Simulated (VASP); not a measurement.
# Sr3SnO (Pm-3m) in VASP: further runs, part 2 of 2

VASP 6.6.1. The steps go on from the part before.

## 3. Relaxation of cell and atoms, BLYP+D3(BJ)

INCAR

```
AGGAC    = 1.0          
AGGAX    = 1.0          
ALDAC    = 0.0          
ALDAX    = 1.0          
ALGO     = Normal         # electronic algorithm
EDIFF    = 1E-6           # SCF threshold, eV
EDIFFG   = -0.01          # ionic threshold
ENCUT    = 600            # plane-wave cutoff, eV
GGA      = B5             # functional
IBRION   = 2              # ionic algorithm
ISIF     = 3              # what is computed and relaxed
ISMEAR   = -1             # smearing method
IVDW     = 12             # dispersion correction
LASPH    = T              # aspherical terms in the spheres
LCHARG   = F              # write CHGCAR
LREAL    = F              # projectors in reciprocal space
LWAVE    = F              # write WAVECAR
NELM     = 80             # most SCF steps
NSW      = 40             # ionic steps
PREC     = Accurate       # precision mode
SIGMA    = 0.05           # smearing width, eV
VDW_A1   = 0.4298       
VDW_A2   = 4.2359       
VDW_S6   = 1.0          
VDW_S8   = 2.6996
```

KPOINTS

```
k-points
0
Gamma
  5 5 5
```

POSCAR

```
Sr3SnO
1.0
    5.1200000000      0.0000000000      0.0000000000
    0.0000000000      5.1200000000      0.0000000000
    0.0000000000      0.0000000000      5.1200000000
Sn Sr O
1 3 1
Direct
    0.0000000000      0.0000000000      0.0000000000
    0.5000000000      0.5000000000      0.0000000000
    0.5000000000      0.0000000000      0.5000000000
    0.0000000000      0.5000000000      0.5000000000
    0.5000000000      0.5000000000      0.5000000000
```

Potentials or basis: VASP PAW PBE potentials, release 64 (Sn_d, Sr_sv, O).

Command:

```bash
$ cat potpaw_PBE.64/Sn_d/POTCAR potpaw_PBE.64/Sr_sv/POTCAR potpaw_PBE.64/O/POTCAR > POTCAR
$ mpirun -np 1 vasp_std > vasp.out
```

OUTCAR:

```text
EDIFF = 1E-6
   EDIFFG = -0.01
   ENCUT = 600
   GGA = B5
   IBRION = 2
   ISIF = 3
   ISMEAR = -1
   IVDW = 12
   LASPH = T
   LREAL = F
   NELM = 80
   NSW = 40
   PREC = Accurate
 IVDW          = 12

 ion  position               nearest neighbor table
   1  0.000  0.000  0.000-   2 3.62   3 3.62   4 3.62   3 3.62   4 3.62   2 3.62   4 3.62   4 3.62
                             2 3.62   3 3.62   3 3.62   2 3.62
   2  0.500  0.500  0.000-   5 2.56   5 2.56   4 3.62   1 3.62   3 3.62   4 3.62   3 3.62   1 3.62
                             3 3.62   3 3.62   1 3.62   4 3.62   4 3.62   1 3.62
   3  0.500  0.000  0.500-   5 2.56   5 2.56   4 3.62   1 3.62   1 3.62   2 3.62   2 3.62   4 3.62
                             2 3.62   2 3.62   1 3.62   4 3.62   1 3.62   4 3.62
   4  0.000  0.500  0.500-   5 2.56   5 2.56   3 3.62   1 3.62   1 3.62   2 3.62   1 3.62   3 3.62
                             1 3.62   2 3.62   3 3.62   2 3.62   2 3.62   3 3.62
   5  0.500  0.500  0.500-   2 2.56   3 2.56   4 2.56   2 2.56   3 2.56   4 2.56

  LATTYP: Found a simple cubic cell.
 ALAT       =     5.1200000000
[... 175 lines left out ...]

------------------------ aborting loop because EDIFF is reached ----------------------------------------

 Edisp (eV)   -3.49428

 E8    (eV) :    -2.7591
[... 77 lines left out ...]
--------------------------------------- Ionic step        3  -------------------------------------------

 number of electron      49.9999994 magnetization

 Free energy of the ion-electron system (eV)
  ---------------------------------------------------
  ext. energy  EPLUGINS =         0.00000000
  ---------------------------------------------------
  free energy    TOTEN  =       -18.47342992 eV

  energy without entropy =      -18.47101194  energy(sigma->0) =      -18.47222093

 E-fermi :   5.1069     XC(G=0):  -8.8917

 val. band max:        4.9339853456   @ k =   0.0000   0.0000   0.0000
 cond. band min:       5.1543633364   @ k =   0.0000   0.0000   0.0000
 fundamental gap:      0.2203779908
 Fermi energy:         5.1068858389

 k-point     1 :       0.0000    0.0000    0.0000
  band No.  band energies     occupation
      1     -31.0510      2.00000
      2     -30.9162      2.00000
      3     -30.9162      2.00000
      4     -15.2822      2.00000
      5     -15.2822      2.00000
      6     -15.2822      2.00000
[... 355 lines left out ...]
  FREE ENERGIE OF THE ION-ELECTRON SYSTEM (eV)
  ---------------------------------------------------
  free  energy   TOTEN  =       -22.0282546502 eV

  energy  without entropy=      -22.0258366720  energy(sigma->0) =      -22.02704566

 reached required accuracy - stopping structural energy minimisation
```

OSZICAR:

```text
N       E                     dE             d eps       ncg     rms          rms(c)
DAV:   1     0.543646908911E+03    0.54365E+03   -0.25815E+04   600   0.198E+03
[... 25 lines left out ...]
       N       E                     dE             d eps       ncg     rms          rms(c)
DAV:   1    -0.184769145932E+02   -0.14868E-01   -0.87157E-02   666   0.250E+00    0.419E-01
DAV:   2    -0.184742158669E+02    0.26987E-02   -0.10402E-02   770   0.756E-01    0.159E-01
DAV:   3    -0.184734948341E+02    0.72103E-03   -0.15876E-03   878   0.320E-01    0.116E-01
DAV:   4    -0.184734125207E+02    0.82313E-04   -0.51361E-04   946   0.123E-01    0.952E-02
DAV:   5    -0.184734285241E+02   -0.16003E-04   -0.56403E-05   858   0.374E-02    0.369E-02
DAV:   6    -0.184734299670E+02   -0.14428E-05   -0.57941E-05  1050   0.355E-02    0.116E-02
DAV:   7    -0.184734299214E+02    0.45566E-07   -0.24963E-06   608   0.856E-03
   3 F= -.22028255E+02 E0= -.22027046E+02  d E =-.582756E-02
```

CONTCAR:

```text
Sr3SnO
   1.00000000000000
     5.0912040259823401   -0.0000000000000000    0.0000000000000000
    -0.0000000000000000    5.0912040259823401   -0.0000000000000000
     0.0000000000000000   -0.0000000000000000    5.0912040259823401
  Sn              Sr              O
     1     3     1
Direct
     0.0000000000000000    0.0000000000000000    0.0000000000000000
     0.5000000000000000    0.5000000000000000    0.0000000000000000
     0.5000000000000000    0.0000000000000000    0.5000000000000000
     0.0000000000000000    0.5000000000000000    0.5000000000000000
     0.5000000000000000    0.5000000000000000    0.5000000000000000

  0.00000000E+00  0.00000000E+00  0.00000000E+00
  0.00000000E+00  0.00000000E+00  0.00000000E+00
  0.00000000E+00  0.00000000E+00  0.00000000E+00
  0.00000000E+00  0.00000000E+00  0.00000000E+00
  0.00000000E+00  0.00000000E+00  0.00000000E+00
```

Run time: 2.5 min. Hardware: 1 thread of Intel Xeon Platinum 8375C at 2.90GHz (Ice Lake), shared host; peak memory 0.3 GiB.

Results:

- Free energy: -22.0283 eV
- Relaxed volume: 26.39 Å³/atom
- Relaxed cell: a = 5.091 Å, b = 5.091 Å, c = 5.091 Å, α = 90.00°, β = 90.00°, γ = 90.00°
- Space group after relaxing (to 0.05 Å): Pm-3m (No. 221)
- Energy gained by relaxing: 1.2 meV/atom
- Ionic steps: 3
- Pressure after relaxing: 0.0 GPa
- Band gap on the k mesh: none (metal or under the smearing width)
- Dispersion energy per atom: -0.711 eV

Step by step:
```
step  energy change (eV)  largest force (eV/Å)  pressure (GPa)  volume (Å³)
   1              0.0000                0.0000           -0.82       134.22
   2             -0.0056                0.0000            0.15       131.56
   3             -0.0058                0.0000           -0.01       131.97
```

Final structure:
```
Sn Sr O
1.0
     5.09120    0.00000    0.00000
     0.00000    5.09120    0.00000
     0.00000    0.00000    5.09120
Sn Sr O
1 3 1
Direct
  0.00000 0.00000 0.00000
  0.50000 0.50000 0.00000
  0.50000 0.00000 0.50000
  0.00000 0.50000 0.50000
  0.50000 0.50000 0.50000
```

Caveat: the PAW data sets were made with another functional, which shifts forces and pressure a little; pairwise dispersion overbinds metals, which lowers pressure and volume.

## 4. Relaxation of cell and atoms, BLYP+D4

INCAR

```
PREC = Accurate
ENCUT = 600
EDIFF = 1E-6
ISMEAR = -1
SIGMA = 0.05
LREAL = False
LASPH = True
NELM = 100
ALGO = Normal
ISIF = 3
LWAVE = False
LCHARG = False
GGA = B5
ALDAX = 1.0
AGGAX = 1.0
AGGAC = 1.0
ALDAC = 0.0
IVDW = 13
VDW_S6 = 1.0
VDW_S8 = 2.34076671
VDW_A1 = 0.44488865
VDW_A2 = 4.0933009
IBRION = 2
NSW = 60
EDIFFG = -0.02
```

KPOINTS

```
regular mesh
0
Gamma
  5 5 5
```

POSCAR is that of step 3.

Potentials or basis: VASP PAW PBE potentials, release 64 (Sn_d, Sr_sv, O).

Command:

```bash
$ cat potpaw_PBE.64/Sn_d/POTCAR potpaw_PBE.64/Sr_sv/POTCAR potpaw_PBE.64/O/POTCAR > POTCAR
$ mpirun -np 1 vasp_std > vasp.out
```

OUTCAR:

```text
PREC = Accurate
   ENCUT = 600
   EDIFF = 1E-6
   ISMEAR = -1
   LREAL = False
   LASPH = True
   NELM = 100
   ISIF = 3
   GGA = B5
   IVDW = 13
   IBRION = 2
   NSW = 60
   EDIFFG = -0.02

 ion  position               nearest neighbor table
   1  0.000  0.000  0.000-   2 3.62   3 3.62   4 3.62   3 3.62   4 3.62   2 3.62   4 3.62   4 3.62
                             2 3.62   3 3.62   3 3.62   2 3.62
   2  0.500  0.500  0.000-   5 2.56   5 2.56   4 3.62   1 3.62   3 3.62   4 3.62   3 3.62   1 3.62
                             3 3.62   3 3.62   1 3.62   4 3.62   4 3.62   1 3.62
   3  0.500  0.000  0.500-   5 2.56   5 2.56   4 3.62   1 3.62   1 3.62   2 3.62   2 3.62   4 3.62
                             2 3.62   2 3.62   1 3.62   4 3.62   1 3.62   4 3.62
   4  0.000  0.500  0.500-   5 2.56   5 2.56   3 3.62   1 3.62   1 3.62   2 3.62   1 3.62   3 3.62
                             1 3.62   2 3.62   3 3.62   2 3.62   2 3.62   3 3.62
   5  0.500  0.500  0.500-   2 2.56   3 2.56   4 2.56   2 2.56   3 2.56   4 2.56

  LATTYP: Found a simple cubic cell.
 ALAT       =     5.1200000000

  Lattice vectors:

[... 173 lines left out ...]
------------------------ aborting loop because EDIFF is reached ----------------------------------------

  DFT-D4 for vdW energy calculation

  Edisp (eV):   -1.69320
[... 77 lines left out ...]
--------------------------------------- Ionic step        3  -------------------------------------------

 number of electron      49.9999985 magnetization

 Free energy of the ion-electron system (eV)
  ---------------------------------------------------
  ext. energy  EPLUGINS =         0.00000000
  ---------------------------------------------------
  free energy    TOTEN  =       -18.58817532 eV

  energy without entropy =      -18.58571542  energy(sigma->0) =      -18.58694537

 E-fermi :   4.8208     XC(G=0):  -8.7171

 val. band max:        4.7026910010   @ k =   0.0000   0.0000   0.0000
 cond. band min:       4.8501590840   @ k =   0.0000   0.0000   0.0000
 fundamental gap:      0.1474680830
 Fermi energy:         4.8207585792

 k-point     1 :       0.0000    0.0000    0.0000
  band No.  band energies     occupation
      1     -31.4027      2.00000
      2     -31.2905      2.00000
      3     -31.2905      2.00000
      4     -15.5574      2.00000
      5     -15.5574      2.00000
      6     -15.5574      2.00000
[... 355 lines left out ...]
  FREE ENERGIE OF THE ION-ELECTRON SYSTEM (eV)
  ---------------------------------------------------
  free  energy   TOTEN  =       -20.2349443607 eV

  energy  without entropy=      -20.2324844581  energy(sigma->0) =      -20.23371441

 reached required accuracy - stopping structural energy minimisation
```

OSZICAR:

```text
N       E                     dE             d eps       ncg     rms          rms(c)
DAV:   1     0.543646908911E+03    0.54365E+03   -0.25815E+04   600   0.198E+03
[... 26 lines left out ...]
       N       E                     dE             d eps       ncg     rms          rms(c)
DAV:   1    -0.185938786163E+02    0.80420E-03   -0.14073E-01   672   0.313E+00    0.528E-01
DAV:   2    -0.185894200204E+02    0.44586E-02   -0.17308E-02   770   0.962E-01    0.201E-01
DAV:   3    -0.185882700352E+02    0.11500E-02   -0.25631E-03   870   0.401E-01    0.137E-01
DAV:   4    -0.185881283413E+02    0.14169E-03   -0.90077E-04   946   0.165E-01    0.116E-01
DAV:   5    -0.185881614786E+02   -0.33137E-04   -0.93377E-05   828   0.480E-02    0.462E-02
DAV:   6    -0.185881749482E+02   -0.13470E-04   -0.90671E-05  1050   0.434E-02    0.154E-02
DAV:   7    -0.185881753209E+02   -0.37272E-06   -0.40519E-06   642   0.106E-02
   3 F= -.20234944E+02 E0= -.20233714E+02  d E =-.135983E-01
```

CONTCAR:

```text
Sr3SnO
   1.00000000000000
     5.1648180775202430   -0.0000000000000000    0.0000000000000000
    -0.0000000000000000    5.1648180775202430   -0.0000000000000000
     0.0000000000000000   -0.0000000000000000    5.1648180775202430
  Sn              Sr              O
     1     3     1
Direct
     0.0000000000000000    0.0000000000000000    0.0000000000000000
     0.5000000000000000    0.5000000000000000    0.0000000000000000
     0.5000000000000000    0.0000000000000000    0.5000000000000000
     0.0000000000000000    0.5000000000000000    0.5000000000000000
     0.5000000000000000    0.5000000000000000    0.5000000000000000

  0.00000000E+00  0.00000000E+00  0.00000000E+00
  0.00000000E+00  0.00000000E+00  0.00000000E+00
  0.00000000E+00  0.00000000E+00  0.00000000E+00
  0.00000000E+00  0.00000000E+00  0.00000000E+00
  0.00000000E+00  0.00000000E+00  0.00000000E+00
```

Run time: 2.7 min. Hardware: 1 thread of Intel Xeon Platinum 8375C at 2.90GHz (Ice Lake), shared host; peak memory 0.29 GiB.

Results:

| Item | Value |
| --- | --- |
| Free energy | -20.2349 eV |
| Relaxed volume | 27.55 Å³/atom |
| Relaxed cell | a = 5.165 Å, b = 5.165 Å, c = 5.165 Å, α = 90.00°, β = 90.00°, γ = 90.00° |
| Space group after relaxing (to 0.05 Å) | Pm-3m (No. 221) |
| Energy gained by relaxing | 2.7 meV/atom |
| Ionic steps | 3 |
| Pressure after relaxing | 0.0 GPa |
| Band gap on the k mesh | none (metal or under the smearing width) |
| Dispersion energy per atom | -0.329 eV |

Step by step:
| step | energy change (eV) | largest force (eV/Å) | pressure (GPa) | volume (Å³) |
| --- | --- | --- | --- | --- |
| 1 | 0.0000 | 0.0000 | 1.25 | 134.22 |
| 2 | -0.0133 | 0.0000 | -0.18 | 138.31 |
| 3 | -0.0136 | 0.0000 | 0.00 | 137.77 |

Final structure:
```
Sn Sr O
1.0
     5.16482    0.00000    0.00000
     0.00000    5.16482    0.00000
     0.00000    0.00000    5.16482
Sn Sr O
1 3 1
Cartesian
  0.0000 0.0000 0.0000
  2.5824 2.5824 0.0000
  2.5824 0.0000 2.5824
  0.0000 2.5824 2.5824
  2.5824 2.5824 2.5824
```

Levels at points of the mesh, in eV from the Fermi level:
```
           k point  band 21  band 22  band 23  band 24  band 25  band 26  band 27  band 28  band 29  band 30
(0.00, 0.00, 0.00)    -3.64    -3.64    -0.12    -0.12     0.03     0.03     0.03     0.55     0.55     0.55
```

Caveat: the PAW data sets were made with another functional, which shifts forces and pressure a little; pairwise dispersion overbinds metals, which lowers pressure and volume. Zero-point motion and thermal expansion aren't in these numbers.

## 5. The reference run

An earlier run on the cell as given: functional PBE; potentials or basis VASP PAW PBE potentials, release 64 (Sn_d, Sr_sv, O); cutoff 520 eV; k mesh 5 × 5 × 5; occupations fermi-dirac, width 0.05 eV; no spin polarisation.

- Pressure: 1.6 GPa
- Band gap on the k mesh: none (metal or under the smearing width)

## 6. The runs side by side

```tsv
task	level	cell	cutoff (eV)	gap on the mesh (eV)	pressure (GPa)	relaxed volume (Å³/atom)
relaxation of cell and atoms	BLYP+D3	relaxed	600	none	0.0	27.12
relaxation of cell and atoms	BLYP+D3(BJ)	relaxed	600	none	0.0	26.39
relaxation of cell and atoms	BLYP+D4	relaxed	600	none	0.0	27.55
single point	PBE	as given	520	none	1.6	-
```

Alike in all rows: potentials or basis VASP PAW PBE potentials, release 64 (Sn_d, Sr_sv, O); no spin polarisation; k mesh 5 × 5 × 5; smearing fermi-dirac 0.05 eV.

Caveats: the PAW data sets were made with another functional, which shifts forces and pressure a little (some runs); pairwise dispersion overbinds metals, which lowers pressure and volume (some runs).

Absolute energies hang on the potentials; compare differences alone.
